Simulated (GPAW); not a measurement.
Ni:

```xyz
1
Lattice="0.0000 1.7376 1.7376 1.7376 0.0000 1.7376 1.7376 1.7376 0.0000" Properties=species:S:1:pos:R:3 pbc="T T T"
Ni    0.0000    0.0000    0.0000
```

```yaml
Program: GPAW 26.7.0
Task: relaxation of cell and atoms
Functional: PBEsol
Dispersion: D3
Potentials_or_basis: PAW data sets generated in the run's folder for this functional
Cutoff: 600 eV
Basis: pw
k_mesh: 13 × 13 × 13
Occupations: fermi-dirac, width 0.05 eV
Spin: collinear spin, ferromagnetic start
Starting_moments: "[1.0] μB"
```

At the start: pressure -5.8 GPa; volume 10.49 Å³/atom.

**Question.** Where does the relaxation end?

**Answer.** Over 3 steps the energy falls by 4.8 meV/atom and the volume is 10.24 Å³/atom (-2.4 %); space group Fm-3m (No. 225, to 0.05 Å); moment 0.63 μB per cell.

Step by step:
| step | energy change (eV) | largest force (eV/Å) | pressure (GPa) | volume (Å³) |
| --- | --- | --- | --- | --- |
| 1 | 0.0000 | 0.0000 | -5.77 | 10.49 |
| 2 | -0.0042 | 0.0000 | -2.03 | 10.32 |
| 3 | -0.0048 | 0.0000 | 0.08 | 10.24 |

Final structure:
```
CELL_PARAMETERS angstrom
0.00000 1.72330 1.72330
1.72330 0.00000 1.72330
1.72330 1.72330 0.00000
ATOMIC_POSITIONS crystal
Ni 0.00000 0.00000 0.00000
```

Caveat: each step starts from the last one's moments, so a moment once lost doesn't come back; the stock nickel data set gives pressures a few GPa off other programs; the real-space grid changes only in steps as the cell moves; pairwise dispersion overbinds metals, which lowers pressure and volume.

The PBEsol+D3 cell relaxation behind this took 68 s (wall time) on one thread of Arm Neoverse V1. The host was shared, so the time is rough.
